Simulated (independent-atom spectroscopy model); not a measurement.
Microprobe k-ratios of Cs₂NaYCl₆

Material: Cs₂NaYCl₆, density 3.166 g/cm³ (from a cell in the Crystallography Open Database). k-ratios are calculated against notional pure-element standards by Monte Carlo with 8000 tracks; absorption is included, secondary fluorescence is not, and H to Be give no line.

Beam 20 keV at normal incidence, take-off angle 40°.

```
 line  mass share (%)  k-ratio  k / mass fraction  escaping fraction  mean depth (nm)
Cs Lα            45.0    0.384               0.85               0.84              810
Na Kα             3.9   0.0122               0.31               0.20              950
 Y Lα            15.1    0.115               0.76               0.57              900
Cl Kα            36.0    0.298               0.83               0.68              880
```

Run: 1.1 s of CPU time on 1 thread of Intel(R) Xeon(R) Processor @ 2.60GHz (shared host), peak memory 0.87 GiB. The time includes the standards where they had not yet been cached.
